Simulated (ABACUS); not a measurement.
# HfH2 under changes of volume

One of the cells (8.792 Å³/atom); the others are scaled copies at fixed shape and fractional positions:

```
Hf H
1.0
    -1.73900    1.73900    2.18050
     1.73900   -1.73900    2.18050
     1.73900    1.73900   -2.18050
Hf H
1 2
Direct
  0.00000 0.00000 0.00000
  0.25000 0.75000 0.50000
  0.75000 0.25000 0.50000
```

- Program: ABACUS 3.10.1
- Functional: PBE
- Potentials or basis: PseudoDojo NC SR 0.4.1 PBE standard
- Cutoff: 1361 eV
- Density cutoff: 5442 eV
- Basis: DZP LCAO (the cutoffs set its grid)
- k mesh: 11 × 11 × 11
- Occupations: fermi-dirac, width 0.05 eV
- Spin: no spin polarisation

| volume (Å³/atom) | energy over the lowest point (meV/atom) | pressure (GPa) |
| --- | --- | --- |
| 8.265 | ? | ? |
| 8.440 | 7.16 | 6.6 |
| 8.616 | 1.81 | 3.2 |
| 8.792 | 0.00 | 0.2 |
| 8.968 | 1.40 | -2.6 |
| 9.144 | 5.70 | -5.2 |
| 9.320 | 12.65 | -7.4 |

Question: What does the run at 8.265 Å³/atom give?

Answer: Energy over the lowest point 16.41 meV/atom; pressure 10.3 GPa.

Worked out: A Birch-Murnaghan fit of order 3 (a polynomial in V^(-2/3)) to the other rows has its minimum at 8.80 Å³/atom with B0 = V·E''(V) = 145 GPa and B' = 3.9 at fixed shape and positions, which overstates the stiffness. It gives 16.35 meV/atom at 8.265 Å³/atom, against the run's 16.41, and -dE/dV = 10.3 GPa, against 10.3.

Energies are extrapolated to zero smearing.

Caveats: the atomic orbitals were generated for these runs and aren't a published set; the basis of atomic orbitals isn't converged, which shifts pressures, moduli and gaps.

Timing: 7 timed runs behind this (PBE equation of state; inputs of 3 atoms) took 21 to 28 s of wall time each (median 23 s), on 4 MPI ranks of Intel Xeon at 2.5 GHz (Skylake/Cascade Lake). Launch command: `OMP_NUM_THREADS=1 mpirun -np 4 abacus > log`. The hosts were shared with other jobs, which can slow a run.
